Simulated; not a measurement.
**ZnIn2O4: do energies and stresses tell the same story?**

Computed with an electronic-structure code, DFT PBE, scalar-relativistic, plane waves, PAW.

Settings: cutoff 420 eV, Γ-centred mesh 6×6×6 on the computed 14-atom cell, Gaussian smearing of 0.02 eV; no spin polarisation.

Relaxed cell: Fd-3m, a = 9.044 Å, b = 9.044 Å, c = 9.044 Å, α = 90.00°, β = 90.00°, γ = 90.00°, 14 atoms in the primitive cell. Whether it is the stable form of this composition wasn't checked.

Energies at zero smearing and pressures from the stress tensor, at volumes with shape and atoms relaxed:
```tsv
V (Å³/atom)	E − E(first) (meV/atom)	P (GPa)
11.626	0.00	23.11
12.022	-47.78	15.75
12.419	-78.88	9.56
12.815	-95.92	4.35
13.211	-101.12	-0.03
13.608	-96.31	-3.73
14.004	-83.14	-6.84
14.532	-54.81	-10.22
```

**Question.** Check P = −dE/dV between neighbouring volumes, and get the bulk modulus from the pressures alone.

**Answer.** With 1 eV/Å³ = 160.2 GPa:
| middle V (Å³/atom) | −ΔE/ΔV (GPa) | mean P (GPa) |
| --- | --- | --- |
| 11.824 | 19.315 | 19.428 |
| 12.220 | 12.572 | 12.655 |
| 12.617 | 6.888 | 6.957 |
| 13.013 | 2.101 | 2.162 |
| 13.409 | -1.942 | -1.878 |
| 13.806 | -5.322 | -5.282 |
| 14.268 | -8.591 | -8.526 |

The two differ by 0.11 GPa at most. The mean of two end pressures misses the average over a step by about ΔV² P″/12, up to 0.11 GPa here; with that taken off 0.01 GPa remains. Around V = 13.211 Å³/atom, the two neighbours give B = −V ΔP/ΔV = 13.211 × 8.08 / 0.793 = 134.7 GPa, against B0 = 134.0 GPa from the Birch–Murnaghan fit of the energies.

Cost: 9 runs of about 16 core-minutes in all, on AMD EPYC (Zen 3) (shared hosts).